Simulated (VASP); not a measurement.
# SiO2 (Cristobalite) (P4_12_12) in VASP: notebook, part 2 of 2

VASP 6.6.1. The steps go on from the part before.

## (7) Single point, LDA

INCAR

```
ADDGRID = F
ALGO = Normal
EDIFF = 1E-7
ENCUT = 460
ISIF = 2
ISMEAR = 0
LASPH = T
LCHARG = F
LREAL = F
LWAVE = F
NELM = 100
PREC = Accurate
SIGMA = 0.05
```

KPOINTS

```
k-points
0
Gamma
  7 7 5
```

POSCAR

```
SiO2
1.0
    4.9820000000      0.0000000000      0.0000000000
    0.0000000000      4.9820000000      0.0000000000
    0.0000000000      0.0000000000      6.9630000000
Si O
4 8
Direct
    0.7989700000      0.2010300000      0.7500000000
    0.7010300000      0.7010300000      0.5000000000
    0.2010300000      0.7989700000      0.2500000000
    0.2989700000      0.2989700000      0.0000000000
    0.1034700000      0.2398900000      0.8218700000
    0.2601100000      0.6034700000      0.0718700000
    0.8965300000      0.7601100000      0.3218700000
    0.7398900000      0.3965300000      0.5718700000
    0.6034700000      0.2601100000      0.9281300000
    0.7601100000      0.8965300000      0.6781300000
    0.3965300000      0.7398900000      0.4281300000
    0.2398900000      0.1034700000      0.1781300000
```

Potentials or basis: VASP PAW LDA potentials, release 64 (Si, O).

Command:

```bash
cat potpaw_LDA.64/Si/POTCAR potpaw_LDA.64/O/POTCAR > POTCAR
mpirun -np 1 vasp_std > vasp.out
```

OUTCAR:

```text
EDIFF = 1E-7
   ENCUT = 460
   ISIF = 2
   ISMEAR = 0
   LASPH = T
   LREAL = F
   NELM = 100
   PREC = Accurate

 Found     30 irreducible k-points:

 Following reciprocal coordinates:
            Coordinates               Weight
  0.000000  0.000000  0.000000      1.000000
  0.142857  0.000000  0.000000      4.000000
  0.285714  0.000000  0.000000      4.000000
  0.428571  0.000000  0.000000      4.000000
  0.142857  0.142857  0.000000      4.000000
  0.285714  0.142857  0.000000      8.000000
   k-points           NKPTS =     30   k-points in BZ     NKDIM =     30   number of bands    NBANDS=     39
   number of dos      NEDOS =    301   number of ions     NIONS =     12
   total plane-waves  NPLWV =  64800
   dimension x,y,z NGX =    36 NGY =   36 NGZ =   50
   dimension x,y,z NGXF=    72 NGYF=   72 NGZF=  100
   ions per type =               4   8
   NGX,Y,Z   is equivalent  to a cutoff of  12.01, 12.01, 11.94 a.u.
   NGXF,Y,Z  is equivalent  to a cutoff of  24.03, 24.03, 23.88 a.u.
 SYSTEM =  unknown system
   PREC   = accura    normal or accurate (medium, high low for compatibility)
[... 66 lines left out ...]
  band No.  band energies     occupation
      1     -19.4261      2.00000
      2     -18.4940      2.00000
      3     -18.4940      2.00000
      4     -17.2686      2.00000
      5     -17.2172      2.00000
      6     -17.2144      2.00000
[... 241 lines left out ...]
     38       9.2274      0.00000
     39       9.6176      0.00000

 [... further k-points ...]
[... 5 lines left out ...]
  --------------------------------------------------------------------------------------
  -------------------------------------------------------------------------------------
  Total       -0.1240027     -0.1240027      0.4230210      0.0000000     -0.0000000      0.0000000
  in kB       -1.1495767     -1.1495767      3.9216482      0.0000000     -0.0000000      0.0000000
  external PRESSURE =       0.5408316 kB  Pullay stress =       0.0000000 kB

 VOLUME and BASIS-vectors are now :
 -----------------------------------------------------------------------------
  energy-cutoff  :      460.00
  volume of cell :      172.82
      direct lattice vectors                 reciprocal lattice vectors
     4.982000000  0.000000000  0.000000000     0.200722601  0.000000000  0.000000000
     0.000000000  4.982000000  0.000000000     0.000000000  0.200722601  0.000000000
     0.000000000  0.000000000  6.963000000     0.000000000  0.000000000  0.143616257

 POSITION                                       TOTAL-FORCE (eV/Angst)
 -----------------------------------------------------------------------------------
      3.98047      1.00153      5.22225         0.128597     -0.128597     -0.000000
      3.49253      3.49253      3.48150        -0.128597     -0.128597     -0.000000
      1.00153      3.98047      1.74075        -0.128597      0.128597     -0.000000
      1.48947      1.48947      0.00000         0.128597      0.128597     -0.000000
      0.51549      1.19513      5.72268        -0.087135     -0.044267     -0.115521
      1.29587      3.00649      0.50043         0.044267     -0.087135     -0.115521
      4.46651      3.78687      2.24118         0.087135      0.044267     -0.115521
      3.68613      1.97551      3.98193        -0.044267      0.087135     -0.115521
      3.00649      1.29587      6.46257        -0.087135      0.044267      0.115521
      3.78687      4.46651      4.72182         0.044267      0.087135      0.115521
      1.97551      3.68613      2.98107         0.087135     -0.044267      0.115521
      1.19513      0.51549      1.24032        -0.044267     -0.087135      0.115521
 -----------------------------------------------------------------------------------
    total drift:                               -0.000000      0.000000     -0.000000

  FREE ENERGIE OF THE ION-ELECTRON SYSTEM (eV)
  ---------------------------------------------------
  free  energy   TOTEN  =      -103.7775613251 eV

  energy  without entropy=     -103.7775613251  energy(sigma->0) =     -103.77756133
```

OSZICAR:

```text
N       E                     dE             d eps       ncg     rms          rms(c)
DAV:   1     0.407829084679E+03    0.40783E+03   -0.31355E+04  2348   0.136E+03
DAV:   2    -0.849907023959E+02   -0.49282E+03   -0.48076E+03  3046   0.330E+02
DAV:   3    -0.116964961876E+03   -0.31974E+02   -0.31866E+02  2739   0.946E+01
DAV:   4    -0.117443321166E+03   -0.47836E+00   -0.47761E+00  2768   0.125E+01
DAV:   5    -0.117454360828E+03   -0.11040E-01   -0.11036E-01  2732   0.183E+00    0.303E+01
DAV:   6    -0.104136916694E+03    0.13317E+02   -0.59502E+01  2739   0.366E+01    0.147E+01
DAV:   7    -0.103914030123E+03    0.22289E+00   -0.16024E+00  2969   0.568E+00    0.532E+00
DAV:   8    -0.103793793549E+03    0.12024E+00   -0.85646E-02  2760   0.191E+00    0.192E+00
DAV:   9    -0.103776422213E+03    0.17371E-01   -0.28297E-02  2760   0.108E+00    0.326E-01
DAV:  10    -0.103777649223E+03   -0.12270E-02   -0.39773E-03  2746   0.326E-01    0.116E-01
DAV:  11    -0.103777555848E+03    0.93375E-04   -0.13178E-03  2760   0.196E-01    0.216E-02
DAV:  12    -0.103777559199E+03   -0.33511E-05   -0.30895E-05  2753   0.310E-02    0.104E-02
DAV:  13    -0.103777561073E+03   -0.18739E-05   -0.88141E-06  2753   0.142E-02    0.519E-03
DAV:  14    -0.103777561305E+03   -0.23194E-06   -0.28740E-07  2257   0.308E-03    0.111E-03
DAV:  15    -0.103777561325E+03   -0.19986E-07   -0.35584E-08  1800   0.906E-04
   1 F= -.10377756E+03 E0= -.10377756E+03  d E =-.896750E-16
```

stdout:

```text
POSCAR found type information on POSCAR SiO
 POSCAR found :  2 types and      12 ions
 scaLAPACK will be used
 LDA part: xc-table for (Slater(with rela. corr.)+CA(PZ))
 , standard interpolation
 POSCAR, INCAR and KPOINTS ok, starting setup
 FFT: planning ... GRIDC
 FFT: planning ... GRID_SOFT
 FFT: planning ... GRID
 WAVECAR not read
 entering main loop
```

These settings aren't checked as converged: the numbers below hold their error.

Results:

```yaml
Free_energy: -103.7776 eV
Pressure: 0.1 GPa
Largest_force: 0.182 eV/Å
Band_gap_on_the_k_mesh: 5.52 eV, direct
```

Caveat: the cutoff is under 1.25 times the usual one of these potentials, so pressure, stress and relaxed cells hold a basis-set (Pulay) error; an odd mesh through Γ misses points on the zone boundary, where band edges often lie; the cell was measured hot, at 340 K.
